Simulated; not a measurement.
Notes on TiNi3

```
Ti Ni
1.0
     5.11222    0.00000    0.00000
    -2.55611    4.42732    0.00000
     0.00000    0.00000    8.33044
Ti Ni
4 12
Direct
  0.00000 0.00000 0.00000
  0.00000 0.00000 0.50000
  0.33330 0.66670 0.25000
  0.66660 0.33330 0.75000
  0.50000 0.00000 0.00000
  0.50000 0.50000 0.50000
  0.00000 0.50000 0.00000
  0.50000 0.00000 0.50000
  0.50000 0.50000 0.00000
  0.00000 0.50000 0.50000
  0.83330 0.66670 0.25000
  0.16660 0.83330 0.75000
  0.33330 0.16660 0.25000
  0.16670 0.33330 0.75000
  0.83340 0.16670 0.25000
  0.66670 0.83340 0.75000
```

Single point with PBE, no spin polarisation. Cutoff 420 eV, PAW datasets, 8×8×4 Γ-centred k mesh, fermi-dirac filling (width 0.1 eV).

Q: Which atom feels the largest force, and which way?

A: The largest is on Ni13 (and as large on other atoms): 0.68 eV/Å, components (0.59, 0.34, 0.00). It makes 125° with the line to a nearest neighbour, Ti1 at 2.55 Å.

Q: How is the charge shared?

A: Bader charges in e: Ti +1.35, Ni -0.45. In the mean Ti gives up most and Ni takes most.

Q: What is the formation energy?

A: -0.48 eV an atom against the elements' usual phases (free molecules for gases, crystals otherwise, with no correction for O₂ or N₂), so it is bound against them; other compounds may still compete. Relaxing would lower it.

Q: What do density and ELF say about some of the short contacts?

A: Ti–Ni at 2.55 Å: least valence density 0.30 e/Å³ and ELF 0.20 there. Ni–Ni at 2.55 Å: least valence density 0.31 e/Å³ and ELF 0.28 there. These are pseudo-fields; inside the PAW spheres they differ from the all-electron ones.

Q: Is the cell too large or too small?

A: The pressure is -0.1 GPa (compression positive), so with the atoms held at these fractions the cell is close to zero pressure.

Q: What happens at the Fermi level?

A: It is a metal, with about 2.8 states/eV a cell as the mean within 0.25 eV of the Fermi level, mostly Ni d (50 %) and Ti d (23 %).

Origin: a database entry at a rescaled volume. Caveats: no spin polarisation, so a magnetic state may lie lower.

Run time: the run behind this (16 atoms in its input) took 2.8 min of wall time on one thread (processor not recorded). The program was a development build.
